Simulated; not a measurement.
# H₈PdN₂Cl₆: which input changes reach the field gradients?

Cell: a computed structure from the Materials Project (it need not be an observed phase).

```cif
data_H8PdN2Cl6
_symmetry_space_group_name_H-M 'Fm-3m'
_symmetry_Int_Tables_number 225
_cell_length_a 9.7642
_cell_length_b 9.7642
_cell_length_c 9.7642
_cell_angle_alpha 90.000
_cell_angle_beta 90.000
_cell_angle_gamma 90.000
loop_
_atom_site_label
_atom_site_type_symbol
_atom_site_symmetry_multiplicity
_atom_site_Wyckoff_symbol
_atom_site_fract_x
_atom_site_fract_y
_atom_site_fract_z
H H 32 f 0.8106 0.8106 0.6894
Pd Pd 4 a 0.0000 0.0000 0.0000
N N 8 c 0.7500 0.7500 0.7500
Cl Cl 24 e 0.5000 0.5000 0.7617
```

One atom of each set is listed; the run and its k-mesh use a cell of 17 atoms with edges of 6.90, 6.90, 6.90 Å.

Reference run. Computed with an electronic-structure code: DFT, PBE, plane waves and PAW, scalar-relativistic, 420 eV cutoff, Γ-centred 5×5×5 k-points, Fermi–Dirac smearing 0.02 eV.

It gives V_zz (10²¹ V/m²) Cl 27.5 (η 0.00), H 3.20 (η 0.00), among others. Each of these runs changes the input as listed (caps on SCF iterations aside):

A. scf.initial_density.chi_scale: not typed → 0.0; total_charge: not typed → -1
B. hamiltonian.xc: pbe → revpbe

Problem. Which of these changes matter for the gradients?

Solution. 

```json
{"run": "A", "Cl V_zz (η)": "18.75 (0.00)", "H V_zz (η)": "3.16 (0.00)", "largest change of a gradient tensor, all atoms": "8.77", "note": "converged; cell charge -1 on a uniform background; no gap left; odd number of electrons without spin polarisation"}
{"run": "B", "Cl V_zz (η)": "27.7 (0.00)", "H V_zz (η)": "3.20 (0.00)", "largest change of a gradient tensor, all atoms": "0.14", "note": "converged"}
```

Run A moves them most, on Cl (V_zz from 27.5 to 18.75).

In run A the shift comes from total_charge: the other keys steer the path to self-consistency or leave the density as it is.

On the reference run: The largest force is 0.3 eV/Å, so the atoms aren't at the calculated equilibrium and relaxing them would move these values. Without spin–orbit coupling (the program notes it for Pd) the gradients can shift by some per cent, and by up to a factor of two, as the program warns. The lattice is static: at room temperature ammonium may turn and average the couplings of its hydrogen.

Run times: 3 timed runs behind this (inputs of 17 atoms) took 13 to 17 s of wall time each, on one thread of Arm Neoverse V1. Launch command: `dft run input.yaml --threads 1 --pin off --max-ram 2560MiB --backend cpu --events-out ev --progress --plain --runs-dir out`. The hosts were shared, and the program was a development build.
